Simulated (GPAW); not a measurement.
# Pt (Fm-3m) in GPAW: further runs, part 3 of 3

GPAW 26.7.0.

## 4. Relaxation of cell and atoms, BLYP+D4

Contents of run.py:

```python
from ase import Atoms
from ase.calculators.mixing import SumCalculator
from ase.filters import FrechetCellFilter
from ase.io import write
from ase.optimize import BFGS
from dftd4.ase import DFTD4
from gpaw import GPAW, PW, setup_paths

setup_paths.insert(0, '.')

atoms = Atoms(['Pt'],
              cell=[[0.0, 1.9609, 1.9609],
                    [1.9609, 0.0, 1.9609],
                    [1.9609, 1.9609, 0.0]],
              scaled_positions=[[0.0, 0.0, 0.0]],
              pbc=True)

calc = GPAW(mode=PW(600),
            xc='BLYP',
            kpts={'size': (12, 12, 12), 'gamma': True},
            occupations={'name': 'fermi-dirac', 'width': 0.05},
            nbands=17,
            convergence={'density': 1e-05, 'forces': 0.0001},
            eigensolver='davidson',
            maxiter=150,
            txt='gpaw.txt')
atoms.calc = SumCalculator([calc, DFTD4(method='blyp')])
opt = BFGS(FrechetCellFilter(atoms), trajectory='relax.traj', logfile='-')
done = opt.run(fmax=0.01, steps=60)
calc.write('gs.gpw')
write('result.traj', atoms)
print('Converged:', done)
print('Cell:', atoms.cell.cellpar().round(4))
print('Volume:', round(atoms.get_volume(), 4))
print(atoms.get_scaled_positions().round(5))
```

Potentials or basis: PAW data sets generated in the run's folder for this functional, pw.

The run is started by

```bash
$ gpaw-setup -f BLYP Pt
$ OMP_NUM_THREADS=1 python run.py
```

gpaw.txt:

```text
__  _  _
 | _ |_)|_||  |
 |__||  | ||/\| - 26.7.0

Input parameters:
  mode=PW(ecut=600.0),
  convergence={'density': 1e-05, 'forces': 0.0001},
  eigensolver=Davidson(niter=2),
  kpts=MonkhorstPack(size=(12, 12, 12), gamma=True),
  maxiter=150,
  nbands=17,
  occupations=Occupations(name='fermi-dirac', width=0.05),
  xc=XC(name='BLYP')

Diagonalizing LCAO Hamiltonian
Converting LCAO to pw mode

       Pt

Atoms  # Å, Bohr magnetons
|   | symbol |        x |        y |        z |    initial magnetic moments |
|---|--------|----------|----------|----------|-----------------------------|
| 0 |     Pt | 0.000000 | 0.000000 | 0.000000 | ( 0.0000,  0.0000,  0.0000) |

Unit cell  # Å
| periodic |        x |        y |        z |  lengths |    angles |
|----------|----------|----------|----------|----------|-----------|
|      yes | 0.000000 | 1.960900 | 1.960900 | 2.773131 | 60.000000 |
|      yes | 1.960900 | 0.000000 | 1.960900 | 2.773131 | 60.000000 |
|      yes | 1.960900 | 1.960900 | 0.000000 | 2.773131 | 60.000000 |

Number of symmetries: 48
Symmetry operations  # r_c * U_cc + t_c -> r_c
|    | kind |            matrix            |
|----|------|------------------------------|
|  0 |  σ   |  1, 0, 0,  1, 0,-1,  1,-1, 0 |
|  1 |  C2  |  1, 0, 0,  1,-1, 0,  1, 0,-1 |
|  2 |  E   |  1, 0, 0,  0, 1, 0,  0, 0, 1 |
|  3 |  σ   |  1, 0, 0,  0, 0, 1,  0, 1, 0 |
|  4 |  C4  |  1, 0,-1,  1, 0, 0,  1,-1, 0 |
|  5 |  S6  |  1, 0,-1,  1,-1, 0,  1, 0, 0 |
|  6 |  σ   |  1, 0,-1,  0, 1,-1,  0, 0,-1 |
|  7 |  C3  |  1, 0,-1,  0, 0,-1,  0, 1,-1 |
|  8 |  S6  |  1,-1, 0,  1, 0, 0,  1, 0,-1 |
[... 149 lines left out ...]
SCF iterations
|iter     | |      energy | eigst |  dens |force |
|---------|-|-------------|-------|-------|------|
|iter:   1| |   -5.620375 | +0.07 |       |      |
|iter:   2| |   -5.557458 | -2.03 | -1.28 |      |
|iter:   3| |   -5.287115 | -2.26 | -1.32 |      |
|iter:   4| |   -5.277013 | -3.86 | -2.14 |      |
|iter:   5| |   -5.274772 | -3.70 | -2.55 |      |
|iter:   6| |   -5.274808c| -4.78 | -3.55 |      |
|iter:   7| |   -5.274799c| -5.93 | -3.87 |      |
|iter:   8| |   -5.274799c| -7.48c| -4.49 |      |
|iter:   9| |   -5.274799c| -8.52c| -5.71c|      |
|iter:  10| |   -5.274799c| -9.68c| -6.00c|-22.72c|

Converged in 10 steps
Energy contributions relative to reference atoms: (reference = -500402.477562)

Energy contributions:
  Kinetic:           6.469745
  Coulomb:          -6.815635
  Zero:             -0.609427
  External:          0.000000
  Xc:               -4.311935
  Entropy:          -0.015096
  Spinorbit:         0.000000
  ----------------------------
  Free energy:      -5.282347
  Extrapolated:     -5.274799
[... 28 lines left out ...]
Stress tensor  # eV/Ang^3
|         x |         y |         z |
|-----------|-----------|-----------|
| -0.151303 |  0.000000 |  0.000000 |
|  0.000000 | -0.151303 |  0.000000 |
|  0.000000 |  0.000000 | -0.151303 |

Forces  # eV/Ang
|        x |       y |        z |
|----------|---------|----------|
| -0.00000 | 0.00000 | -0.00000 |  # Pt   0

Interpolating wave functions to new cell

       Pt

Atoms  # Å, Bohr magnetons
|   | symbol |         x |         y |         z |    initial magnetic moments |
|---|--------|-----------|-----------|-----------|-----------------------------|
| 0 |     Pt | -0.000000 | -0.000000 | -0.000000 | ( 0.0000,  0.0000,  0.0000) |

Unit cell  # Å
| periodic |         x |         y |         z |  lengths |    angles |
|----------|-----------|-----------|-----------|----------|-----------|
|      yes | -0.000000 |  1.983762 |  1.983762 | 2.805464 | 60.000000 |
|      yes |  1.983762 | -0.000000 |  1.983762 | 2.805464 | 60.000000 |
|      yes |  1.983762 |  1.983762 | -0.000000 | 2.805464 | 60.000000 |

Number of symmetries: 48
Symmetry operations  # r_c * U_cc + t_c -> r_c
|    | kind |            matrix            |
|----|------|------------------------------|
|  0 |  σ   |  1, 0, 0,  1, 0,-1,  1,-1, 0 |
|  1 |  C2  |  1, 0, 0,  1,-1, 0,  1, 0,-1 |
|  2 |  E   |  1, 0, 0,  0, 1, 0,  0, 0, 1 |
|  3 |  σ   |  1, 0, 0,  0, 0, 1,  0, 1, 0 |
|  4 |  C4  |  1, 0,-1,  1, 0, 0,  1,-1, 0 |
|  5 |  S6  |  1, 0,-1,  1,-1, 0,  1, 0, 0 |
|  6 |  σ   |  1, 0,-1,  0, 1,-1,  0, 0,-1 |
|  7 |  C3  |  1, 0,-1,  0, 0,-1,  0, 1,-1 |
|  8 |  S6  |  1,-1, 0,  1, 0, 0,  1, 0,-1 |
[... 149 lines left out ...]
SCF iterations
|iter     | |      energy | eigst |  dens |force |
|---------|-|-------------|-------|-------|------|
|iter:   1| |   -5.385268 |       |       |      |
|iter:   2| |   -5.373905 | -4.25 | -1.64 |      |
|iter:   3| |   -5.335842 | -3.25 | -1.69 |      |
|iter:   4| |   -5.337139 | -4.42 | -2.58 |      |
|iter:   5| |   -5.337990c| -4.18 | -2.84 |      |
|iter:   6| |   -5.337992c| -6.02 | -3.83 |      |
|iter:   7| |   -5.337993c| -6.97 | -4.05 |      |
|iter:   8| |   -5.337993c| -9.10c| -5.43c|      |
|iter:   9| |   -5.337993c|-10.08c| -5.91c|-24.07c|

Converged in 9 steps
Energy contributions relative to reference atoms: (reference = -500402.477562)

Energy contributions:
  Kinetic:           2.067395
  Coulomb:          -3.011265
  Zero:             -0.600043
  External:          0.000000
  Xc:               -3.786200
  Entropy:          -0.015760
  Spinorbit:         0.000000
  ----------------------------
  Free energy:      -5.345873
  Extrapolated:     -5.337993
[... 28 lines left out ...]
Stress tensor  # eV/Ang^3
|         x |         y |         z |
|-----------|-----------|-----------|
| -0.087920 | -0.000000 | -0.000000 |
| -0.000000 | -0.087920 |  0.000000 |
| -0.000000 |  0.000000 | -0.087920 |

Forces  # eV/Ang
|        x |       y |        z |
|----------|---------|----------|
| -0.00000 | 0.00000 | -0.00000 |  # Pt   0

Interpolating wave functions to new cell

       Pt

Atoms  # Å, Bohr magnetons
|   | symbol |         x |        y |         z |    initial magnetic moments |
|---|--------|-----------|----------|-----------|-----------------------------|
| 0 |     Pt | -0.000000 | 0.000000 | -0.000000 | ( 0.0000,  0.0000,  0.0000) |

Unit cell  # Å
| periodic |         x |         y |        z |  lengths |    angles |
|----------|-----------|-----------|----------|----------|-----------|
|      yes | -0.000000 |  1.982459 | 1.982459 | 2.803620 | 60.000000 |
|      yes |  1.982459 | -0.000000 | 1.982459 | 2.803620 | 60.000000 |
|      yes |  1.982459 |  1.982459 | 0.000000 | 2.803620 | 60.000000 |

Number of symmetries: 48
Symmetry operations  # r_c * U_cc + t_c -> r_c
|    | kind |            matrix            |
|----|------|------------------------------|
|  0 |  σ   |  1, 0, 0,  1, 0,-1,  1,-1, 0 |
|  1 |  C2  |  1, 0, 0,  1,-1, 0,  1, 0,-1 |
|  2 |  E   |  1, 0, 0,  0, 1, 0,  0, 0, 1 |
|  3 |  σ   |  1, 0, 0,  0, 0, 1,  0, 1, 0 |
|  4 |  C4  |  1, 0,-1,  1, 0, 0,  1,-1, 0 |
|  5 |  S6  |  1, 0,-1,  1,-1, 0,  1, 0, 0 |
|  6 |  σ   |  1, 0,-1,  0, 1,-1,  0, 0,-1 |
|  7 |  C3  |  1, 0,-1,  0, 0,-1,  0, 1,-1 |
|  8 |  S6  |  1,-1, 0,  1, 0, 0,  1, 0,-1 |
[... 149 lines left out ...]
SCF iterations
|iter     | |      energy | eigst |  dens |force |
|---------|-|-------------|-------|-------|------|
|iter:   1| |   -5.335398 |       |       |      |
|iter:   2| |   -5.335358 | -6.72 | -2.87 |      |
|iter:   3| |   -5.335227c| -5.71 | -2.92 |      |
|iter:   4| |   -5.335232c| -6.88 | -3.81 |      |
|iter:   5| |   -5.335236c| -6.63 | -4.07 |      |
|iter:   6| |   -5.335236c| -8.47c| -5.05c|      |
|iter:   7| |   -5.335236c| -9.40c| -5.27c|-23.85c|

Converged in 7 steps
Energy contributions relative to reference atoms: (reference = -500402.477562)

Energy contributions:
  Kinetic:           2.299642
  Coulomb:          -3.212022
  Zero:             -0.600542
  External:          0.000000
  Xc:               -3.814451
  Entropy:          -0.015726
  Spinorbit:         0.000000
  ----------------------------
  Free energy:      -5.343098
  Extrapolated:     -5.335236
[... 28 lines left out ...]
Stress tensor  # eV/Ang^3
|         x |         y |         z |
|-----------|-----------|-----------|
| -0.091210 | -0.000000 | -0.000000 |
| -0.000000 | -0.091210 | -0.000000 |
| -0.000000 | -0.000000 | -0.091210 |

Forces  # eV/Ang
|        x |       y |       z |
|----------|---------|---------|
| -0.00000 | 0.00000 | 0.00000 |  # Pt   0

# Writing to gs.gpw (mode='')
```

Results:

* Free energy: -6.7900 eV
* Relaxed volume: 15.58 Å³/atom
* Relaxed cell: a = 2.804 Å, b = 2.804 Å, c = 2.804 Å, α = 60.00°, β = 60.00°, γ = 60.00°
* Space group after relaxing (to 0.05 Å): Fm-3m (No. 225)
* Energy gained by relaxing: 13.0 meV/atom
* Ionic steps: 3
* Pressure after relaxing: 0.0 GPa
* Band gap on the k mesh: none (metal or under the smearing width)
* Dispersion energy per atom: -1.447 eV

The path:
| step | energy change (eV) | largest force (eV/Å) | pressure (GPa) | volume (Å³) |
| --- | --- | --- | --- | --- |
| 1 | 0.0000 | 0.0000 | 8.62 | 15.08 |
| 2 | -0.0129 | 0.0000 | -0.50 | 15.61 |
| 3 | -0.0130 | 0.0000 | -0.03 | 15.58 |

Final structure:
```
Pt
1.0
     0.00000    1.98246    1.98246
     1.98246    0.00000    1.98246
     1.98246    1.98246    0.00000
Pt
1
Direct
  0.00000 0.00000 0.00000
```

Levels at points of the mesh, in eV from the Fermi level:
| k point | band 6 | band 7 | band 8 | band 9 | band 10 | band 11 |
| --- | --- | --- | --- | --- | --- | --- |
| (0.00, 0.00, 0.00) | -3.57 | -3.57 | -1.57 | -1.57 | 15.47 | 20.18 |
| (0.50, 0.50, 0.00) | -0.03 | 0.44 | 0.44 | 2.12 | 8.60 | 11.58 |
| (0.50, 0.50, 0.50) | -3.62 | -0.02 | 0.01 | 0.01 | 5.65 | 14.97 |

Caveat: the real-space grid changes only in steps as the cell moves; pairwise dispersion overbinds metals, which lowers pressure and volume. Zero-point motion and thermal expansion aren't in these numbers.

## 5. Summary

| level | potentials or basis | cell | optimizer | fmax | max steps | target pressure | eigensolver | gap on the mesh (eV) | pressure (GPa) |
| --- | --- | --- | --- | --- | --- | --- | --- | --- | --- |
| revPBE+D4 | the program's PAW data sets (release 1.2.1) made for this functional, pw | relaxed to -1 GPa | FIRE | 0.01 eV/Å | 60 | -1 GPa | - | none | -1.0 |
| BLYP+D3(BJ) | PAW data sets generated in the run's folder for this functional, pw | relaxed to 10 GPa | BFGS | 0.02 eV/Å | 100 | 10 GPa | davidson | none | 10.0 |
| BLYP+D4 | PAW data sets generated in the run's folder for this functional, pw | relaxed | BFGS | 0.01 eV/Å | 60 | - | davidson | none | 0.0 |

Alike in all rows: task relaxation of cell and atoms; no spin polarisation; k mesh 12 × 12 × 12; cutoff (eV) 600; smearing fermi-dirac 0.05 eV.

Caveats: the real-space grid changes only in steps as the cell moves; pairwise dispersion overbinds metals, which lowers pressure and volume.

Absolute energies hang on the potentials; compare differences alone.
